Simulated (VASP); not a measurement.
# HfTe2 (P-3m1) in VASP: further runs

Aim: see how the results for HfTe2 move with the level of theory and the settings. Levels: PBE, LDA. Tasks: band structure, density of states.

Everything below comes from runs of VASP 6.6.1. Logs are shortened: lines on timing, memory, paths and dates and some standing lists are left out, and cuts for length are marked.

## 1. Starting point

Symmetry: P-3m1, No. 164, trigonal system. Conventional cell: a = 3.885 Å, b = 3.885 Å, c = 6.550 Å, α = 90.00°, β = 90.00°, γ = 120.00°. Hf (site symmetry -3m) has 6 Te at 2.87 Å as nearest neighbours. Te (site symmetry 3m) has 3 Hf at 2.87 Å as nearest neighbours.

The cell is a database's computed one.

## 2. Band structure, PBE

File INCAR:

```
SYSTEM = HfTe2
PREC     = Accurate       ! precision mode
ENCUT    = 520            ! plane-wave cutoff, eV
EDIFF    = 1E-6           ! SCF threshold, eV
ISMEAR   = 1              ! smearing method
SIGMA    = 0.1            ! smearing width, eV
LREAL    = .False.        ! projectors in reciprocal space
LASPH    = .True.         ! aspherical terms in the spheres
NELM     = 80             ! most SCF steps
ALGO     = Normal         ! electronic algorithm
ISIF     = 2              ! what is computed and relaxed
LWAVE    = .False.        ! write WAVECAR
LCHARG   = .False.        ! write CHGCAR
LMAXMIX  = 4              ! l up to which the mixer works
GGA      = PE             ! functional
NBANDS   = 18             ! bands
KPAR     = 4
```

File KPOINTS:

```
regular mesh
0
Gamma
  12 12 5
  0 0 0
```

File POSCAR:

```
HfTe2                                   
1.0
    3.8854019412     -0.0000000000      0.0000000000
   -1.9427009706      3.3648567850      0.0000000000
    0.0000000000     -0.0000000000      6.5496698160
  Hf              Te            
     1     2
Direct
     1.0000000000000000    1.0000000000000000    1.0000000000000000
     0.3333333300000021    0.6666666699999979    0.2733053369469938
     0.6666666699999979    0.3333333300000021    0.7266946630530062
```

File KPOINTS_OPT:

```
explicit points
168
Reciprocal
 0.0000000000  0.0000000000  0.0000000000 1
 0.0555555556  0.0000000000  0.0000000000 1
 0.1111111111  0.0000000000  0.0000000000 1
 0.1666666667  0.0000000000  0.0000000000 1
 0.2222222222  0.0000000000  0.0000000000 1
 0.2777777778  0.0000000000  0.0000000000 1
[... 160 lines left out ...]
 0.5000000000  0.0000000000  0.0391732400 1
 0.5000000000  0.0000000000 -0.0391732400 1
```

Potentials or basis: VASP PAW PBE potentials, release 64 (Hf_pv, Te).

Run with:

```sh
> cat potpaw_PBE.64/Hf_pv/POTCAR potpaw_PBE.64/Te/POTCAR > POTCAR
> mpirun -np 4 vasp_std > vasp.out
```

OUTCAR:

```text
SYSTEM = HfTe2
   PREC = Accurate
   ENCUT = 520
   EDIFF = 1E-6
   ISMEAR = 1
   LREAL = .False.
   LASPH = .True.
   NELM = 80
   ISIF = 2
   GGA = PE

 ion  position               nearest neighbor table
   1  0.000  0.000  0.000-   2 2.87   3 2.87   3 2.87   2 2.87   3 2.87   2 2.87
   2  0.333  0.667  0.273-   1 2.87   1 2.87   1 2.87
   3  0.667  0.333  0.727-   1 2.87   1 2.87   1 2.87

  LATTYP: Found a hexagonal cell.
 ALAT       =     3.8854019412
 C/A-ratio  =     1.6857122931

  Lattice vectors:

 A1 = (   3.8854019412,   0.0000000000,   0.0000000000)
 A2 = (  -1.9427009706,   3.3648567850,   0.0000000000)
 A3 = (   0.0000000000,   0.0000000000,   6.5496698160)

Analysis of symmetry for initial positions (statically):
=====================================================================
 Subroutine PRICEL returns:
 Original cell was already a primitive cell.

 Routine SETGRP: Setting up the symmetry group for a
 hexagonal supercell.

 Subroutine GETGRP returns: Found 12 space group operations
 (whereof 12 operations were pure point group operations)
 out of a pool of 24 trial point group operations.

The static configuration has the point symmetry D_3d.

Analysis of symmetry for dynamics (positions and initial velocities):
=====================================================================
 Subroutine PRICEL returns:
 Original cell was already a primitive cell.

 Routine SETGRP: Setting up the symmetry group for a
 hexagonal supercell.

 Subroutine GETGRP returns: Found 12 space group operations
 (whereof 12 operations were pure point group operations)
 out of a pool of 24 trial point group operations.

The dynamic configuration has the point symmetry D_3d.

 Subroutine INISYM returns: Found 12 space group operations
 (whereof 12 operations are pure point group operations),
 and found     1 'primitive' translations

----------------------------------------------------------------------------------------

                                     Primitive cell

  volume of cell :      85.6292

  direct lattice vectors                    reciprocal lattice vectors
     3.885401941  0.000000000  0.000000000     0.257373630  0.148594734  0.000000000
    -1.942700971  3.364856785  0.000000000     0.000000000  0.297189469  0.000000000
     0.000000000  0.000000000  6.549669816     0.000000000  0.000000000  0.152679452

  length of vectors
     3.885401941  3.885401941  6.549669816     0.297189469  0.297189469  0.152679452

  position of ions in fractional coordinates (direct lattice)
     0.000000000  0.000000000  0.000000000
     0.333333330  0.666666670  0.273305337
     0.666666670  0.333333330  0.726694663

  ion indices of the primitive-cell ions
   primitive index   ion index
                 1           1
                 2           2
                 3           3

----------------------------------------------------------------------------------------

 KPOINTS: regular mesh

Automatic generation of k-mesh.
 Grid dimensions read from file:
 generate k-points for:   12   12    5

 Generating k-lattice:

  Cartesian coordinates                     Fractional coordinates (reciprocal lattice)
     0.021447802  0.012382895  0.000000000     0.083333333 -0.000000000  0.000000000
     0.000000000  0.024765789  0.000000000     0.000000000  0.083333333  0.000000000
     0.000000000  0.000000000  0.030535890     0.000000000  0.000000000  0.200000000

  Length of vectors
     0.024765789  0.024765789  0.030535890

  Shift w.r.t. Gamma in fractional coordinates (k-lattice)
     0.000000000  0.000000000  0.000000000

 Subroutine IBZKPT returns following result:
 ===========================================

 Found     81 irreducible k-points:

 Following reciprocal coordinates:
            Coordinates               Weight
  0.000000  0.000000  0.000000      1.000000
  0.083333  0.000000  0.000000      6.000000
  0.166667  0.000000  0.000000      6.000000
  0.250000  0.000000  0.000000      6.000000
  0.333333  0.000000  0.000000      6.000000
[... 42 lines left out ...]
  free energy    TOTEN  =       -18.61492589 eV

  energy without entropy =      -18.61445045  energy(sigma->0) =      -18.61476741

 E-fermi :   6.0674     XC(G=0):  -9.8482

 val. band max:        6.0621476444   @ k =   0.5000   0.0000   0.0000
 cond. band min:       6.0751744352   @ k =   0.0000   0.3333   0.4000
 fundamental gap:      0.0130267908
 Fermi energy:         6.0674346447

 k-point     1 :       0.0000    0.0000    0.0000
  band No.  band energies     occupation
      1     -25.3636      2.00000
      2     -25.3636      2.00000
      3     -25.3607      2.00000
      4      -6.4370      2.00000
      5      -4.7637      2.00000
      6       0.4323      2.00000
[... 10 lines left out ...]
     17      10.4609      0.00000
     18      10.7463      0.00000

 k-point     2 :       0.0833    0.0000    0.0000
  band No.  band energies     occupation
      1     -25.3694      2.00000
      2     -25.3650      2.00000
      3     -25.3594      2.00000
      4      -6.3594      2.00000
      5      -4.7440      2.00000
      6       0.5347      2.00000
[... 10 lines left out ...]
     17      11.0697      0.00000
     18      11.2667      0.00000

 k-point     3 :       0.1667    0.0000    0.0000
  band No.  band energies     occupation
      1     -25.3851      2.00000
      2     -25.3686      2.00000
      3     -25.3559      2.00000
      4      -6.1346      2.00000
      5      -4.6899      2.00000
      6       0.8328      2.00000
[... 10 lines left out ...]
     17      11.8047      0.00000
     18      12.1185      0.00000

 k-point     4 :       0.2500    0.0000    0.0000
  band No.  band energies     occupation
      1     -25.4065      2.00000
      2     -25.3735      2.00000
      3     -25.3511      2.00000
      4      -5.7888      2.00000
      5      -4.6180      2.00000
      6       1.2925      2.00000
[... 375 lines left out ...]
      4      -6.2499      2.00000
      5      -4.9573      2.00000
      6       0.9431      2.00000
[... 10 lines left out ...]
     17      11.1419      0.00000
     18      11.9065      0.00000

 k-point    23 :       0.1667    0.0000    0.2000
  band No.  band energies     occupation
      1     -25.3851      2.00000
      2     -25.3686      2.00000
      3     -25.3559      2.00000
      4      -6.0247      2.00000
      5      -4.8880      2.00000
      6       1.2085      2.00000
[... 10 lines left out ...]
     17      12.0597      0.00000
     18      12.6169      0.00000

 k-point    24 :       0.0000    0.1667    0.2000
  band No.  band energies     occupation
      1     -25.3851      2.00000
      2     -25.3686      2.00000
      3     -25.3559      2.00000
      4      -6.0370      2.00000
      5      -4.8640      2.00000
      6       1.1437      2.00000
[... 10 lines left out ...]
     17      11.4691      0.00000
     18      11.8939      0.00000

 [... further k-points ...]

------------------------ aborting loop because EDIFF is reached ----------------------------------------

  FORCE on cell =-STRESS in cart. coord.  units (eV):
  Direction    XX          YY          ZZ          XY          YZ          ZX
  --------------------------------------------------------------------------------------
  -------------------------------------------------------------------------------------
  Total        1.3882340      1.3882340      1.4494450      0.0000000      0.0000000      0.0000000
  in kB       25.9747457     25.9747457     27.1200430      0.0000000      0.0000000      0.0000000
  external PRESSURE =      26.3565115 kB  Pullay stress =       0.0000000 kB

 VOLUME and BASIS-vectors are now :
 -----------------------------------------------------------------------------
  energy-cutoff  :      520.00
  volume of cell :       85.63
      direct lattice vectors                 reciprocal lattice vectors
     3.885401941  0.000000000  0.000000000     0.257373630  0.148594734  0.000000000
    -1.942700971  3.364856785  0.000000000     0.000000000  0.297189469  0.000000000
     0.000000000  0.000000000  6.549669816     0.000000000  0.000000000  0.152679452

 POSITION                                       TOTAL-FORCE (eV/Angst)
 -----------------------------------------------------------------------------------
      0.00000      0.00000      0.00000         0.000000      0.000000      0.000000
     -0.00000      2.24324      1.79006         0.000000     -0.000000     -0.006096
      1.94270      1.12162      4.75961        -0.000000      0.000000      0.006096
 -----------------------------------------------------------------------------------
    total drift:                                0.000000     -0.000000      0.000000

  FREE ENERGIE OF THE ION-ELECTRON SYSTEM (eV)
  ---------------------------------------------------
  free  energy   TOTEN  =       -18.6149258945 eV

  energy  without entropy=      -18.6144504510  energy(sigma->0) =      -18.61476741
```

Run time: 76 s. Hardware: 4 MPI ranks of AMD EPYC 7R13 (Zen 3), shared host; peak memory 0.33 GiB.

What came out:

| Property | Result |
| --- | --- |
| Free energy | -18.6149 eV |
| Pressure | 2.6 GPa |
| Largest force | 0.006 eV/Å |
| Band gap along the path | none (metal or under the smearing width) |

Forces in eV/Å, atoms in the order of the input:
```
Hf   0.000  0.000  0.000
Te   0.000  0.000 -0.006
Te   0.000  0.000  0.006
```

Levels at the corners of the path, in eV from the Fermi level:
| point | band 7 | band 8 | band 9 | band 10 | band 11 | band 12 | band 13 | band 14 | band 15 | band 16 |
| --- | --- | --- | --- | --- | --- | --- | --- | --- | --- | --- |
| Γ | -2.06 | -2.06 | 0.32 | 0.56 | 0.56 | 0.68 | 1.00 | 1.00 | 3.75 | 3.75 |
| M | -3.56 | -2.86 | -2.80 | -2.07 | -1.40 | -0.01 | 2.65 | 2.76 | 3.32 | 4.83 |
| M | -3.56 | -2.86 | -2.80 | -2.07 | -1.40 | -0.01 | 2.65 | 2.76 | 3.32 | 4.83 |
| K | -3.90 | -3.90 | -2.55 | -2.55 | -2.25 | 1.60 | 2.58 | 2.58 | 3.56 | 3.56 |
| K | -3.90 | -3.90 | -2.55 | -2.55 | -2.25 | 1.60 | 2.58 | 2.58 | 3.56 | 3.56 |
| Γ | -2.06 | -2.06 | 0.32 | 0.56 | 0.56 | 0.68 | 1.00 | 1.00 | 3.75 | 3.75 |
| Γ | -2.06 | -2.06 | 0.32 | 0.56 | 0.56 | 0.68 | 1.00 | 1.00 | 3.75 | 3.75 |
| A | -2.86 | -1.95 | -1.95 | 0.18 | 0.18 | 0.96 | 0.96 | 1.46 | 4.49 | 4.49 |
| A | -2.86 | -1.95 | -1.95 | 0.18 | 0.18 | 0.96 | 0.96 | 1.46 | 4.49 | 4.49 |
| L | -4.48 | -2.78 | -2.44 | -1.06 | -0.76 | -0.29 | 2.64 | 2.78 | 3.67 | 3.76 |
| L | -4.48 | -2.78 | -2.44 | -1.06 | -0.76 | -0.29 | 2.64 | 2.78 | 3.67 | 3.76 |
| H | -4.15 | -4.13 | -3.25 | -2.00 | -2.00 | 1.68 | 1.68 | 1.74 | 4.71 | 4.71 |
| H | -4.15 | -4.13 | -3.25 | -2.00 | -2.00 | 1.68 | 1.68 | 1.74 | 4.71 | 4.71 |
| A | -2.86 | -1.95 | -1.95 | 0.18 | 0.18 | 0.96 | 0.96 | 1.46 | 4.49 | 4.49 |
| L | -4.48 | -2.78 | -2.44 | -1.06 | -0.76 | -0.29 | 2.64 | 2.78 | 3.67 | 3.76 |
| M | -3.56 | -2.86 | -2.80 | -2.07 | -1.40 | -0.01 | 2.65 | 2.76 | 3.32 | 4.83 |
| K | -3.90 | -3.90 | -2.55 | -2.55 | -2.25 | 1.60 | 2.58 | 2.58 | 3.56 | 3.56 |
| H | -4.15 | -4.13 | -3.25 | -2.00 | -2.00 | 1.68 | 1.68 | 1.74 | 4.71 | 4.71 |

Caveat: spin-orbit coupling is left out, which moves the levels of the heavy elements; this functional lacks dispersion, which binds the layers, so the pressure and a relaxed spacing across them are unreliable.

(Continued in part 2 of 2.)
